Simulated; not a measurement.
Input for the program (plane-wave DFT, PAW):

```yaml
crystal:
  lattice:
    - [6.2855222178, 0.0, 0.0]
    - [0.0, 6.2855222178, 0.0]
    - [0.0, 0.0, 23.0507353835]
  atoms:
    - { symbol: Ta, position: [0.25, 0.25, 0.347060511] }
    - { symbol: Ta, position: [0.25, 0.75, 0.347060511] }
    - { symbol: Ta, position: [0.75, 0.25, 0.347060511] }
    - { symbol: Ta, position: [0.75, 0.75, 0.347060511] }
    - { symbol: C, position: [0.5, 0.5, 0.347060511] }
    - { symbol: C, position: [0.5, 0.0, 0.347060511] }
    - { symbol: C, position: [0.0, 0.5, 0.347060511] }
    - { symbol: C, position: [0.0, 0.0, 0.347060511] }
    - { symbol: Ta, position: [0.5, 0.5, 0.4409573167] }
    - { symbol: Ta, position: [0.5, 0.0, 0.4409573167] }
    - { symbol: Ta, position: [0.0, 0.5, 0.4409573167] }
    - { symbol: Ta, position: [0.0, 0.0, 0.4409573167] }
    - { symbol: C, position: [0.75, 0.75, 0.4395558366] }
    - { symbol: C, position: [0.75, 0.25, 0.4395558366] }
    - { symbol: C, position: [0.25, 0.75, 0.4395558366] }
    - { symbol: C, position: [0.25, 0.25, 0.4395558366] }
    - { symbol: Ta, position: [0.75, 0.75, 0.5313825642] }
    - { symbol: Ta, position: [0.75, 0.25, 0.5313825642] }
    - { symbol: Ta, position: [0.25, 0.75, 0.5313825642] }
    - { symbol: Ta, position: [0.25, 0.25, 0.5313825642] }
    - { symbol: C, position: [0.0, 0.0, 0.5403244633] }
    - { symbol: C, position: [0.0, 0.5, 0.5403244633] }
    - { symbol: C, position: [0.5, 0.0, 0.5403244633] }
    - { symbol: C, position: [0.5, 0.5, 0.5403244633] }
    - { symbol: O, position: [0.0, 0.75, 0.6505161755] }
    - { symbol: H, position: [0.0541620168, 0.862191675, 0.6768146857] }
    - { symbol: H, position: [-0.0541620168, 0.637808325, 0.6768146857] }
basis:
  ecutwfc: 420
kpoints:
  mp_grid: { grid: [3, 3, 1] }
hamiltonian:
  xc: pbe
  dispersion: d3bj
scf:
  occupations: { method: gaussian, width: 0.1 }
output:
  forces: true
  eigenvalues: true
  write_density: true
  write_potential: true
  elf: true
  volumetric_format: npy
relax:
  adjacent_minimum: "off"
  f_tol: 0.04
  max_steps: 100
  constraints: [{ sites: [0, 1, 2, 3, 4, 5, 6, 7] }]
efield:
  axis: 3
  dipole_correction: true
  ramp_width: 0.04
```

Run as
```bash
dft run input.yaml --threads 4 --pin off --max-ram 10240MiB --backend cpu --events-out ev --progress --plain --runs-dir out
```

Method: DFT PBE+D3(BJ), scalar-relativistic, plane waves, PAW.

Part of what the program printed, abridged (iterations and final results):

```
SCF iter   1: F=—  HF=-122810.876360 eV  |F-HF|=—  |Δ(HF+E_count)|=         —  Δρ=4.13e-3  dr2=1.50e0  ethr=1.77e-3  p=0.149 e·Å  D=2.96e-2 V/Å  ΔV_dip=-0.68 eV  dr2_dipole=1.82e-1  V_vac-E_F(+/−)=2.89/3.58 eV  ⟨swp⟩=10.6  Hψ=3621  notcnv=0
efield: sawtooth ramp at fractional position 0.9919 (placed from the atoms, in the widest stretch of the axis that holds none; the zero of the levels goes with the place), width 0.0400; the density the first Hamiltonian is built on has a dipole p = 0.149 e·Å; the dipole correction subtracts the counter field D = 2.96e-2 V/Å, which shifts the + side's vacuum level by -0.68 eV against the − side's; the planar-averaged density in the ramp window peaks in size at 7.0e-5 e/Å³
SCF iter   2: F=—  HF=-122810.785573 eV  |F-HF|=—  |Δ(HF+E_count)|=   9.08e-2  Δρ=2.72e-3  dr2=1.65e-1  ethr=7.08e-4  p=0.184 e·Å  D=3.66e-2 V/Å  ΔV_dip=-0.84 eV  dr2_dipole=7.73e-5  V_vac-E_F(+/−)=2.38/3.22 eV  ⟨swp⟩=2.0  Hψ=963  notcnv=0  defer=86
SCF iter   3: F=—  HF=-122810.767481 eV  |F-HF|=—  |Δ(HF+E_count)|=   1.81e-2  Δρ=1.27e-3  dr2=4.59e-2  ethr=7.77e-5  p=0.207 e·Å  D=4.10e-2 V/Å  ΔV_dip=-0.95 eV  dr2_dipole=3.57e-3  V_vac-E_F(+/−)=2.27/3.22 eV  ⟨swp⟩=2.4  Hψ=1081  notcnv=0  defer=86
SCF iter   4: F=—  HF=-122810.762787 eV  |F-HF|=—  |Δ(HF+E_count)|=   4.69e-3  Δρ=3.38e-4  dr2=5.75e-3  ethr=2.16e-5  p=0.207 e·Å  D=4.11e-2 V/Å  ΔV_dip=-0.95 eV  dr2_dipole=5.85e-4  V_vac-E_F(+/−)=2.21/3.16 eV  ⟨swp⟩=2.2  Hψ=857  notcnv=0  defer=86
SCF iter   5: F=—  HF=-122810.761876 eV  |F-HF|=—  |Δ(HF+E_count)|=   9.10e-4  Δρ=1.70e-4  dr2=5.17e-4  ethr=2.71e-6  p=0.209 e·Å  D=4.16e-2 V/Å  ΔV_dip=-0.96 eV  dr2_dipole=5.75e-5  V_vac-E_F(+/−)=2.17/3.13 eV  ⟨swp⟩=2.4  Hψ=1040  notcnv=0  defer=55
SCF iter   6: F=—  HF=-122810.761841 eV  |F-HF|=—  |Δ(HF+E_count)|=   3.55e-5  Δρ=5.83e-5  dr2=4.14e-5  ethr=2.44e-7  p=0.210 e·Å  D=4.17e-2 V/Å  ΔV_dip=-0.96 eV  dr2_dipole=1.88e-6  V_vac-E_F(+/−)=2.16/3.12 eV  ⟨swp⟩=3.0  Hψ=943  notcnv=0  defer=55
SCF iter   7: F=-122810.761840 eV  HF=-122810.761840 eV  |F-HF|=9.11e-8  |Δ(HF+E_count)|=   5.65e-7  Δρ=1.65e-5  dr2=3.87e-6  ethr=1.89e-8  p=0.210 e·Å  D=4.17e-2 V/Å  ΔV_dip=-0.96 eV  dr2_dipole=2.62e-7  V_vac-E_F(+/−)=2.15/3.11 eV  ⟨swp⟩=33.6  Hψ=8786  notcnv=0
SCF 1 converged in 7 iterations: F = -122810.761840 eV  dr2 = 3.87e-6
relax step   1: F+E_penalty+E_count = -122810.76184048 eV  Δ(F+E_penalty+E_count) = +0.000e0 eV  max|allowed force component| = 1.071e0 eV/Å  Δτ_max = 0.0000 Å  (7 SCF iters, dr2 threshold 4.00e-5 eV, accepted)
Initial density: handed on by an earlier stage of this run
Initial wavefunctions: those handed on with the density
SCF iter   1: F=—  HF=-122810.770608 eV  |F-HF|=—  |Δ(HF+E_count)|=         —  Δρ=5.10e-3  dr2=8.11e-2  ethr=3.81e-5  p=0.210 e·Å  D=4.17e-2 V/Å  ΔV_dip=-0.96 eV  dr2_dipole=3.54e-4  V_vac-E_F(+/−)=2.15/3.11 eV  ⟨swp⟩=2.0  Hψ=2461  notcnv=0  defer=36
efield: sawtooth ramp at fractional position 0.9919 (handed on by an earlier solve), width 0.0400; the density the first Hamiltonian is built on has a dipole p = 0.210 e·Å; the dipole correction subtracts the counter field D = 4.17e-2 V/Å, which shifts the + side's vacuum level by -0.96 eV against the − side's; the planar-averaged density in the ramp window peaks in size at 6.9e-6 e/Å³
SCF iter   2: F=—  HF=-122810.790894 eV  |F-HF|=—  |Δ(HF+E_count)|=   2.03e-2  Δρ=9.96e-4  dr2=9.72e-3  ethr=3.81e-5  p=0.202 e·Å  D=4.02e-2 V/Å  ΔV_dip=-0.93 eV  dr2_dipole=8.55e-6  V_vac-E_F(+/−)=2.19/3.12 eV  ⟨swp⟩=3.0  Hψ=923  notcnv=0  defer=36
SCF iter   3: F=—  HF=-122810.790260 eV  |F-HF|=—  |Δ(HF+E_count)|=   6.34e-4  Δρ=9.44e-4  dr2=7.30e-3  ethr=4.58e-6  p=0.210 e·Å  D=4.18e-2 V/Å  ΔV_dip=-0.96 eV  dr2_dipole=4.09e-5  V_vac-E_F(+/−)=2.16/3.12 eV  ⟨swp⟩=3.0  Hψ=1196  notcnv=0  defer=38
SCF iter   4: F=—  HF=-122810.788573 eV  |F-HF|=—  |Δ(HF+E_count)|=   1.69e-3  Δρ=2.42e-4  dr2=7.67e-4  ethr=3.44e-6  p=0.210 e·Å  D=4.16e-2 V/Å  ΔV_dip=-0.96 eV  dr2_dipole=2.16e-5  V_vac-E_F(+/−)=2.16/3.12 eV  ⟨swp⟩=3.0  Hψ=968  notcnv=0  defer=44
SCF iter   5: F=—  HF=-122810.788396 eV  |F-HF|=—  |Δ(HF+E_count)|=   1.77e-4  Δρ=7.21e-5  dr2=5.94e-5  ethr=3.62e-7  p=0.210 e·Å  D=4.17e-2 V/Å  ΔV_dip=-0.96 eV  dr2_dipole=1.87e-6  V_vac-E_F(+/−)=2.16/3.12 eV  ⟨swp⟩=2.0  Hψ=872  notcnv=0  defer=44
SCF iter   6: F=-122810.788385 eV  HF=-122810.788388 eV  |F-HF|=2.81e-6  |Δ(HF+E_count)|=   7.72e-6  Δρ=1.68e-5  dr2=5.16e-6  ethr=2.80e-8  p=0.210 e·Å  D=4.17e-2 V/Å  ΔV_dip=-0.96 eV  dr2_dipole=7.05e-7  V_vac-E_F(+/−)=2.16/3.12 eV  ⟨swp⟩=28.2  Hψ=8287  notcnv=0
SCF 2 converged in 6 iterations: F = -122810.788385 eV  dr2 = 5.16e-6
relax step   2: F+E_penalty+E_count = -122810.78838518 eV  Δ(F+E_penalty+E_count) = -2.654e-2 eV  max|allowed force component| = 1.049e0 eV/Å  Δτ_max = 0.1950 Å  (6 SCF iters, dr2 threshold 7.16e-5 eV, accepted)
SCF iter   1: F=—  HF=-122810.756146 eV  |F-HF|=—  |Δ(HF+E_count)|=         —  Δρ=5.21e-3  dr2=7.57e-2  ethr=3.81e-4  p=0.210 e·Å  D=4.17e-2 V/Å  ΔV_dip=-0.96 eV  dr2_dipole=1.79e-6  V_vac-E_F(+/−)=2.16/3.12 eV  ⟨swp⟩=4.2  Hψ=1720  notcnv=0  defer=39
efield: sawtooth ramp at fractional position 0.9919 (handed on by an earlier solve), width 0.0400; the density the first Hamiltonian is built on has a dipole p = 0.210 e·Å; the dipole correction subtracts the counter field D = 4.17e-2 V/Å, which shifts the + side's vacuum level by -0.96 eV against the − side's; the planar-averaged density in the ramp window peaks in size at 7.0e-6 e/Å³
SCF iter   2: F=—  HF=-122810.783069 eV  |F-HF|=—  |Δ(HF+E_count)|=   2.69e-2  Δρ=1.00e-3  dr2=6.90e-3  ethr=3.57e-5  p=0.210 e·Å  D=4.17e-2 V/Å  ΔV_dip=-0.96 eV  dr2_dipole=7.64e-5  V_vac-E_F(+/−)=2.16/3.13 eV  ⟨swp⟩=3.0  Hψ=1304  notcnv=0  defer=49
SCF iter   3: F=—  HF=-122810.781565 eV  |F-HF|=—  |Δ(HF+E_count)|=   1.50e-3  Δρ=6.44e-4  dr2=3.05e-3  ethr=3.26e-6  p=0.204 e·Å  D=4.06e-2 V/Å  ΔV_dip=-0.94 eV  dr2_dipole=3.31e-5  V_vac-E_F(+/−)=2.19/3.12 eV  ⟨swp⟩=3.0  Hψ=1130  notcnv=0  defer=49
SCF iter   4: F=—  HF=-122810.780897 eV  |F-HF|=—  |Δ(HF+E_count)|=   6.68e-4  Δρ=1.52e-4  dr2=2.40e-4  ethr=1.44e-6  p=0.201 e·Å  D=4.00e-2 V/Å  ΔV_dip=-0.92 eV  dr2_dipole=2.70e-6  V_vac-E_F(+/−)=2.20/3.12 eV  ⟨swp⟩=3.0  Hψ=985  notcnv=0  defer=48
SCF iter   5: F=-122810.780821 eV  HF=-122810.780826 eV  |F-HF|=4.81e-6  |Δ(HF+E_count)|=   7.13e-5  Δρ=3.75e-5  dr2=1.26e-5  ethr=3.24e-8  p=0.202 e·Å  D=4.01e-2 V/Å  ΔV_dip=-0.92 eV  dr2_dipole=5.87e-7  V_vac-E_F(+/−)=2.20/3.12 eV  ⟨swp⟩=27.2  Hψ=7828  notcnv=0
SCF 3 converged in 5 iterations: F = -122810.780821 eV  dr2 = 1.26e-5
relax step   3: F+E_penalty+E_count = -122810.78082087 eV  Δ(F+E_penalty+E_count) = +7.564e-3 eV  max|allowed force component| = 1.407e0 eV/Å  Δτ_max = 0.1952 Å  (5 SCF iters, dr2 threshold 6.87e-5 eV, rejected (line search))
   ...
SCF iter   6: F=—  HF=-122810.838987 eV  |F-HF|=—  |Δ(HF+E_count)|=   7.86e-8  Δρ=5.27e-6  dr2=2.96e-7  ethr=5.86e-10  p=0.211 e·Å  D=4.20e-2 V/Å  ΔV_dip=-0.97 eV  dr2_dipole=1.88e-8  V_vac-E_F(+/−)=2.16/3.13 eV  ⟨swp⟩=2.6  Hψ=916  notcnv=0  defer=42
SCF iter   7: F=-122810.838987 eV  HF=-122810.838987 eV  |F-HF|=4.80e-9  |Δ(HF+E_count)|=   4.79e-8  Δρ=8.64e-7  dr2=1.35e-8  ethr=4.72e-11  p=0.211 e·Å  D=4.20e-2 V/Å  ΔV_dip=-0.97 eV  dr2_dipole=3.29e-9  V_vac-E_F(+/−)=2.16/3.13 eV  ⟨swp⟩=23.2  Hψ=6348  notcnv=0
SCF 7 converged in 7 iterations: F = -122810.838987 eV  dr2 = 1.35e-8
relax step   7: F+E_penalty+E_count = -122810.83898684 eV  Δ(F+E_penalty+E_count) = -4.189e-4 eV  max|allowed force component| = 8.106e-2 eV/Å  Δτ_max = 0.0304 Å  (7 SCF iters, accepted)
SCF iter   1: F=—  HF=-122810.848914 eV  |F-HF|=—  |Δ(HF+E_count)|=         —  Δρ=1.27e-3  dr2=3.94e-2  ethr=2.89e-5  p=0.211 e·Å  D=4.20e-2 V/Å  ΔV_dip=-0.97 eV  dr2_dipole=1.05e-4  V_vac-E_F(+/−)=2.16/3.13 eV  ⟨swp⟩=3.0  Hψ=1280  notcnv=0  defer=62
efield: sawtooth ramp at fractional position 0.9919 (handed on by an earlier solve), width 0.0400; the density the first Hamiltonian is built on has a dipole p = 0.211 e·Å; the dipole correction subtracts the counter field D = 4.20e-2 V/Å, which shifts the + side's vacuum level by -0.97 eV against the − side's; the planar-averaged density in the ramp window peaks in size at 6.5e-6 e/Å³
SCF iter   2: F=—  HF=-122810.853268 eV  |F-HF|=—  |Δ(HF+E_count)|=   4.35e-3  Δρ=1.64e-3  dr2=5.59e-2  ethr=1.86e-5  p=0.215 e·Å  D=4.27e-2 V/Å  ΔV_dip=-0.98 eV  dr2_dipole=1.65e-5  V_vac-E_F(+/−)=2.14/3.13 eV  ⟨swp⟩=3.0  Hψ=1275  notcnv=0  defer=65
SCF iter   3: F=—  HF=-122810.842334 eV  |F-HF|=—  |Δ(HF+E_count)|=   1.09e-2  Δρ=3.61e-4  dr2=2.29e-3  ethr=1.86e-5  p=0.215 e·Å  D=4.27e-2 V/Å  ΔV_dip=-0.98 eV  dr2_dipole=1.43e-5  V_vac-E_F(+/−)=2.14/3.13 eV  ⟨swp⟩=2.0  Hψ=903  notcnv=0  defer=65
SCF iter   4: F=—  HF=-122810.842045 eV  |F-HF|=—  |Δ(HF+E_count)|=   2.89e-4  Δρ=1.02e-4  dr2=1.42e-4  ethr=1.08e-6  p=0.216 e·Å  D=4.28e-2 V/Å  ΔV_dip=-0.99 eV  dr2_dipole=1.26e-6  V_vac-E_F(+/−)=2.14/3.13 eV  ⟨swp⟩=3.0  Hψ=1171  notcnv=0  defer=65
SCF iter   5: F=—  HF=-122810.841990 eV  |F-HF|=—  |Δ(HF+E_count)|=   5.50e-5  Δρ=2.67e-5  dr2=9.35e-6  ethr=6.72e-8  p=0.216 e·Å  D=4.29e-2 V/Å  ΔV_dip=-0.99 eV  dr2_dipole=3.29e-7  V_vac-E_F(+/−)=2.14/3.13 eV  ⟨swp⟩=2.6  Hψ=1094  notcnv=0  defer=65
SCF iter   6: F=—  HF=-122810.841529 eV  |F-HF|=—  |Δ(HF+E_count)|=   4.61e-4  Δρ=1.99e-5  dr2=5.66e-6  ethr=4.41e-9  p=0.216 e·Å  D=4.29e-2 V/Å  ΔV_dip=-0.99 eV  dr2_dipole=2.02e-9  V_vac-E_F(+/−)=2.14/3.13 eV  ⟨swp⟩=3.0  Hψ=1301  notcnv=0  defer=63
SCF iter   7: F=—  HF=-122810.841528 eV  |F-HF|=—  |Δ(HF+E_count)|=   9.26e-7  Δρ=5.04e-6  dr2=1.63e-7  ethr=2.67e-9  p=0.216 e·Å  D=4.29e-2 V/Å  ΔV_dip=-0.99 eV  dr2_dipole=1.81e-10  V_vac-E_F(+/−)=2.14/3.13 eV  ⟨swp⟩=2.0  Hψ=874  notcnv=0  defer=63
SCF iter   8: F=-122810.841528 eV  HF=-122810.841528 eV  |F-HF|=1.89e-8  |Δ(HF+E_count)|=   1.02e-7  Δρ=1.39e-6  dr2=2.29e-8  ethr=4.72e-11  p=0.216 e·Å  D=4.29e-2 V/Å  ΔV_dip=-0.99 eV  dr2_dipole=1.96e-10  V_vac-E_F(+/−)=2.14/3.13 eV  ⟨swp⟩=23.8  Hψ=6462  notcnv=0
SCF 8 converged in 8 iterations: F = -122810.841528 eV  dr2 = 2.29e-8
relax step   8: F+E_penalty+E_count = -122810.84152816 eV  Δ(F+E_penalty+E_count) = -2.541e-3 eV  max|allowed force component| = 2.036e-2 eV/Å  Δτ_max = 0.0238 Å  (8 SCF iters, accepted)
WARN: The output density's exchange-correlation potential varies sharply where the density is thin. Do not read a vacuum level from v_tot or v_xc, or from such a field of the output density. On a cell that repeats whose density bears no net charge and no dipole along the vacuum's axis use v_es (v_loc + v_h of the components); under efield.dipole_correction with no amplitude use v_es + v_field, which holds any external_charges[].barrier, or the levels of the report's work_function block, which leave it out; under a non-zero efield.amplitude the vacuum is tilted and has no level; on a cell that repeats and bears such a dipole with no correction it is tilted too, and efield.dipole_correction wi ...
SCF converged after 8 iterations
Free energy (F): -122810.841528 eV
Harris-Foulkes:  -122810.841528 eV  (|F-HF|=1.89e-8)
Internal energy: -122810.789208 eV  (E = F + TS)
E sigma→0 (E₀):  -122810.815368 eV
Entropy (-TS):   -0.052321 eV (-1.938 meV/atom)
Fermi energy:    4.108925 eV
Dipole field:    D = 0.042924 V/Å  (p = 0.216025 e·Å, saw-weighted, corrected)
Work function:   Φ+ = 2.1379 eV   Φ− = 3.1273 eV
Levels:          The Fermi level and band energies are counted from a zero that moves with the ramp; work functions are not
--- Per-component energies (eV) ---
  E_band       = -4036.321610
  E_kinetic    = 5656.173317
  E_local      = -203405.506184  (includes V_loc(G=0)·N_el)
  E_nonlocal   = 545.910117
  E_hartree    = 98956.684296
  E_xc         = -3293.240301
  E_vxc        = -3284.594752  (∫ρ·V_xc dr)
  E_paw        = -102109.145336  (= ΣΔE_a)
  E_vpaw       = -1474.990840  (= ΣTr[D̂ρ^β])
  E_aug_tail   = 0.001935  (compensation charges beyond the density's cutoff)
  E_efield     = 0.004636  (sawtooth field / dipole correction)
  E_vefield    = 13.328567  (∫n·V_field dr)
  E_ewald      = 80845.792241
  E_disp       = -7.463929  (pairwise vdW)
  E_smearing   = -0.052321  (= −TS)
--- Forces (eV/Å), atoms counted from 1 ---
  atom   1  Ta     0.01602527    -0.00013062     1.89552841
  atom   2  Ta     0.00141471    -0.00007272     1.86802803
  atom   3  Ta    -0.01602527     0.00013062     1.89552841
  atom   4  Ta    -0.00141471     0.00007272     1.86802803
  atom   5  C     -0.00005474    -0.15150810    -1.81715076
  atom   6  C      0.00005474     0.15150810    -1.81715076
  atom   7  C      0.00007813    -0.14558614    -1.88032052
  atom   8  C     -0.00007813     0.14558614    -1.88032052
  atom   9  Ta     0.00103412    -0.01313522    -0.00777107
  atom  10  Ta    -0.00103412     0.01313522    -0.00777107
  atom  11  Ta    -0.00119768    -0.01764953    -0.00395152
  atom  12  Ta     0.00119768     0.01764953    -0.00395152
  atom  13  C     -0.00080053    -0.00129794    -0.00840513
  atom  14  C     -0.00090323    -0.00014034     0.00952693
  atom  15  C      0.00080053     0.00129794    -0.00840513
  atom  16  C      0.00090323     0.00014034     0.00952693
  atom  17  Ta    -0.00681023    -0.00165699    -0.00510809
  atom  18  Ta     0.00685425     0.00093804    -0.01902523
  atom  19  Ta     0.00681023     0.00165699    -0.00510809
  atom  20  Ta    -0.00685425    -0.00093804    -0.01902523
  atom  21  C      0.00081310     0.02035672    -0.01980770
  atom  22  C     -0.00081310    -0.02035672    -0.01980770
  atom  23  C     -0.00096115     0.01646799    -0.01643554
  atom  24  C      0.00096115    -0.01646799    -0.01643554
  atom  25  O      0.00000000     0.00000000     0.01259960
  atom  26  H      0.00071305     0.01695047    -0.00137128
  atom  27  H     -0.00071305    -0.01695047    -0.00137128
--- Band table (eV; the first three rows and the last of 5) ---
  k-point 0: bands = ["-64.7402", "-64.7239", "-64.6919", "-64.6756", "-64.5518", "-64.5314", "-64.5030", "-64.4841", "-64.4561", "-64.4490", "-64.4483", "-64.4317", "-31.6416", "-31.6409", "-31.5574", "-31.5062", "-31.5060", "-31.4795", "-31.4768", "-31.4080", "-31.3773", "-31.3449", "-31.3178", "-31.3149", "-31.3081", "-31.2876", "-31.2749", "-31.1966", "-31.0994", "-31.0951", "-31.0722", "-31.0694", "-31.0469", "-31.0460", "-30.9938", "-30.9863", "-30.9853", "-30.9633", "-30.9570", "-30.9182", "-30.9089", "-30.8961", "-30.8583", "-30.8578", "-30.8099", "-30.8088", "-30.7972", "-30.7943", "-18.9325", "-10.1694", "-8.5843", "-8.4839", "-8.3004", "-7.8211", "-7.2736", "-7.2681", "-7.1529", " ...
  k-point 1: bands = ["-64.7391", "-64.7229", "-64.6931", "-64.6766", "-64.5499", "-64.5304", "-64.5051", "-64.4851", "-64.4555", "-64.4488", "-64.4453", "-64.4354", "-31.6033", "-31.5799", "-31.5407", "-31.5164", "-31.4724", "-31.4627", "-31.4383", "-31.3876", "-31.3665", "-31.3396", "-31.3316", "-31.3154", "-31.2895", "-31.2446", "-31.2269", "-31.1592", "-31.1586", "-31.1109", "-31.0956", "-31.0798", "-31.0750", "-31.0461", "-31.0285", "-31.0205", "-31.0088", "-30.9802", "-30.9502", "-30.9321", "-30.9285", "-30.9135", "-30.8854", "-30.8758", "-30.8410", "-30.8292", "-30.8064", "-30.7924", "-18.9324", "-9.6795", "-8.4186", "-8.3062", "-8.0369", "-7.8607", "-7.6257", "-7.5428", "-7.0234", "- ...
  k-point 2: bands = ["-64.7361", "-64.7280", "-64.6878", "-64.6797", "-64.5468", "-64.5366", "-64.4985", "-64.4890", "-64.4543", "-64.4503", "-64.4443", "-64.4357", "-31.6019", "-31.5795", "-31.5405", "-31.5176", "-31.4723", "-31.4546", "-31.4409", "-31.3989", "-31.3641", "-31.3336", "-31.3242", "-31.3171", "-31.3092", "-31.2455", "-31.2159", "-31.1631", "-31.1568", "-31.1117", "-31.0925", "-31.0782", "-31.0712", "-31.0436", "-31.0306", "-31.0158", "-31.0079", "-30.9929", "-30.9502", "-30.9343", "-30.9227", "-30.9172", "-30.8835", "-30.8765", "-30.8413", "-30.8276", "-30.8023", "-30.7971", "-18.9324", "-9.6780", "-8.4471", "-8.2605", "-8.0427", "-7.8644", "-7.6339", "-7.5438", "-7.0171", "- ...
  k-point 4: bands = ["-64.7350", "-64.7269", "-64.6890", "-64.6807", "-64.5451", "-64.5353", "-64.5002", "-64.4902", "-64.4529", "-64.4476", "-64.4456", "-64.4386", "-31.5497", "-31.5493", "-31.5251", "-31.5021", "-31.4311", "-31.4205", "-31.3861", "-31.3800", "-31.3398", "-31.3326", "-31.3098", "-31.3074", "-31.2500", "-31.2461", "-31.2053", "-31.1937", "-31.1632", "-31.1605", "-31.1181", "-31.1130", "-31.0558", "-31.0513", "-31.0464", "-31.0408", "-31.0379", "-31.0083", "-30.9970", "-30.9830", "-30.9407", "-30.8974", "-30.8951", "-30.8827", "-30.8678", "-30.8347", "-30.8325", "-30.8080", "-18.9324", "-9.2674", "-8.3563", "-8.3032", "-8.1909", "-7.7053", "-7.4999", "-7.3882", "-7.1120", "- ...
--- Relaxed structure (8 steps of the walk, 7 accepted, 0 SCFs on fresh bases) ---
  F+E_penalty+E_count = -122810.84152816 eV   max|allowed force component| = 2.036e-2 eV/Å
  atoms:
    - { symbol: Ta, position: [0.25, 0.25, 0.34706051] }
    - { symbol: Ta, position: [0.25, 0.75, 0.34706051] }
    - { symbol: Ta, position: [0.75, 0.25, 0.34706051] }
    - { symbol: Ta, position: [0.75, 0.75, 0.34706051] }
    - { symbol: C, position: [0.5, 0.5, 0.34706051] }
    - { symbol: C, position: [0.5, 0.0, 0.34706051] }
    - { symbol: C, position: [0.0, 0.5, 0.34706051] }
    - { symbol: C, position: [0.0, 0.0, 0.34706051] }
    - { symbol: Ta, position: [0.49999573, 0.50640404, 0.44118845] }
    - { symbol: Ta, position: [0.50000426, -0.00640404, 0.44118845] }
    - { symbol: Ta, position: [6.00555328e-6, 0.50576299, 0.44089539] }
    - { symbol: Ta, position: [-6.00555328e-6, -0.00576299, 0.44089539] }
    - { symbol: C, position: [0.74993355, 0.75000764, 0.43964100] }
    - { symbol: C, position: [0.74969344, 0.25000285, 0.43960914] }
    - { symbol: C, position: [0.25006644, 0.74999235, 0.43964100] }
    - { symbol: C, position: [0.25030655, 0.24999714, 0.43960914] }
    - { symbol: Ta, position: [0.75140450, 0.75001797, 0.53201856] }
    - { symbol: Ta, position: [0.74967741, 0.24999892, 0.53130889] }
    - { symbol: Ta, position: [0.24859549, 0.74998202, 0.53201856] }
    - { symbol: Ta, position: [0.25032258, 0.25000107, 0.53130889] }
    - { symbol: C, position: [-9.85501800e-6, 0.00237203, 0.53901119] }
    - { symbol: C, position: [9.85501800e-6, 0.49762796, 0.53901119] }
    - { symbol: C, position: [0.50001020, 0.00080471, 0.54103141] }
    - { symbol: C, position: [0.49998979, 0.49919528, 0.54103141] }
    - { symbol: O, position: [0.0, 0.75, 0.64544432] }
    - { symbol: H, position: [-0.00022833, 0.87420968, 0.67064512] }
    - { symbol: H, position: [0.00022833, 0.62579031, 0.67064512] }
```

The relaxation met its thresholds.

The run took 5.2 min on 4 threads of Intel(R) Xeon(R) Processor @ 2.50GHz (Skylake/Cascade Lake), with other jobs on the host, peak memory 2.6 GiB.

Spin–orbit coupling is left out, which can shift energies with elements as heavy as these.